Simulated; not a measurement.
## VN: strain energy, fitted

VN, P-6m2, a = 2.740 Å, c = 2.646 Å. This isn't the usual stable structure of the compound. The program: PBE, PAW, 420 eV, Γ-centred 24×24×20 mesh on 2 atoms, Gaussian smearing 0.10 eV; no spin polarisation. Series: strain along c alone, the other axes held, atoms fixed by symmetry; x is the strain in per cent. y is the free energy over the unstrained cell, V0 = 8.599 Å³/atom.

```
x (%) y (meV/atom)
 -4.5         52.79
 -3.0         22.78
 -1.5          5.53
  0.0          0.00
  1.5             ?
  3.0         20.33
  4.5         44.52
```

Question: Fit y = c2 x² + c3 x³ to the other rows, turn c2 into a modulus, and predict the missing energy.

Answer: Least squares on the rows shown. y = 2.4014 x² − 0.045372 x³. In eV per unit strain² c2 is 24.01; this is C33 with relaxed ions (E = ½ C33 V0 ε²): 2 × 24.01 × 160.2 / (8.599) = 895 GPa. At x = 1.5 the fit asked for gives 5.25 meV/atom. The run gave 5.22 meV/atom, so the fit is 0.03 meV/atom too high, within the rms miss on the fitted rows (0.04 meV/atom).

Timing: 7 of the runs behind this (PBE single point; inputs of 2 atoms) took 12 to 18 s of wall time each (median 13 s), on one thread of Arm Neoverse V1. The hosts were shared, and the program was a development build.
